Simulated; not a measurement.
# MnAu2: the effect of target pressure

Crystal: MnAu2.

```
Au Mn
1.0
    -1.68150    1.68150    4.29600
     1.68150   -1.68150    4.29600
     1.68150    1.68150   -4.29600
Au Mn
2 1
Direct
  0.65000 0.65000 0.00000
  0.35000 0.35000 0.00000
  0.00000 0.00000 0.00000
```

Alike in all runs:

| Property | Result |
| --- | --- |
| Program | unnamed code |
| Task | relaxation of cell and atoms |
| Functional | PBEsol |
| Potentials or basis | built-in PAW |
| Cutoff | 420 eV (not typed: the program's choice for these potentials) |
| k mesh | 11 × 11 × 11 |
| Occupations | fermi-dirac, width 0.05 eV |
| Spin | collinear spin, ferromagnetic start |
| Starting moments | [0.0, 0.0, 4.0] μB |

Each run relaxes the cell or the atoms first.

```tsv
target pressure	relaxed volume (Å³/atom)	moment (μB)
0 GPa	16.00	3.96
2 GPa	?	?
5 GPa	15.52	3.90
10 GPa	15.12	3.85
20 GPa	14.48	3.79
30 GPa	13.97	3.75
```

**Question.** What does the run with target pressure 2 GPa give?

**Answer.** Relaxed volume 15.80 Å³/atom; moment 3.93 μB.

Worked out: In Murnaghan's law V^(-B') rises as a straight line in P. The other rows fit best with B' = 5.1, V0 = 16.00 Å³/atom and B0 = 154 GPa, which gives 15.80 Å³/atom at 2 GPa, against the run's 15.80. A parabola through the other rows of the moment, of slope -0.0114 μB per GPa there, gives 3.93 μB, against the run's 3.93.

Caveats: the plane-wave basis is chosen anew once the cell has moved, so the energies of steps on either side of that aren't comparable; the PAW data sets come from PBE, with cores solved anew for the run's functional, which leaves a small shift of forces and pressure.

Cost: 6 timed runs behind this (PBEsol cell relaxation; inputs of 3 atoms) took 1.8 to 2.3 min of wall time each (median 2 min), on 2 threads of Arm Neoverse V1. Launch command: `dft run input.yaml --threads 2 --pin off --max-ram 5632MiB --backend cpu --events-out ev --progress --plain --runs-dir out`. The hosts were shared with other jobs. The program was a development build.
